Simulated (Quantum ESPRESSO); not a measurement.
# NbRu under changes of volume

One of the cells (16.155 Å³/atom); the others are scaled copies at fixed shape and fractional positions:

```xyz
2
Lattice="2.3289 -1.6371 0.0000 2.3289 1.6371 0.0000 -0.0145 0.0000 4.2371" Properties=species:S:1:pos:R:3 pbc="T T T"
Ru    2.3217    0.0000    2.1185
Nb    0.0000    0.0000    0.0000
```

The cell comes from a database or a generator and needn't be the stable form of this composition.

| Item | Value |
| --- | --- |
| Program | Quantum ESPRESSO 7.5 |
| Functional | r2SCAN |
| Potentials or basis | SG15 PBE 1.2 |
| Cutoff | 952 eV |
| Density cutoff | 3810 eV |
| k mesh | 6 × 6 × 3 |
| Occupations | fermi-dirac, width 0.05 eV |
| Spin | no spin polarisation |

```csv
volume (Å³/atom),energy over the lowest point (meV/atom),pressure (GPa)
15.186,12.17,8.2
15.509,0.71,2.6
15.832,0.00,-2.5
16.155,9.05,-7.0
16.478,?,?
16.801,52.35,-14.8
17.124,84.98,-18.1
```

Task: What does the run at 16.478 Å³/atom give?

Result: Energy over the lowest point 26.77 meV/atom; pressure -11.1 GPa.

Worked out: A Birch-Murnaghan fit of order 3 (a polynomial in V^(-2/3)) to the other rows has its minimum at 15.69 Å³/atom with B0 = V·E''(V) = 245 GPa and B' = 4.2 at fixed shape and positions, which overstates the stiffness. It gives 26.78 meV/atom at 16.478 Å³/atom, against the run's 26.77, and -dE/dV = -10.8 GPa, against -11.1.

Energies are extrapolated to zero smearing.

Caveats: all runs use coarse meshes; the potentials were made for another functional, which shifts forces and pressure.

Run times: 7 timed runs behind this (r2SCAN single point; inputs of 2 atoms) took 52 to 59 s of wall time each (median 55 s), on 2 MPI ranks of Arm Neoverse V2. Launch command: `OMP_NUM_THREADS=1 mpirun -n 2 pw.x -nk 2 -in pw.in > pw.out`. The hosts were shared with other jobs, which can slow a run.
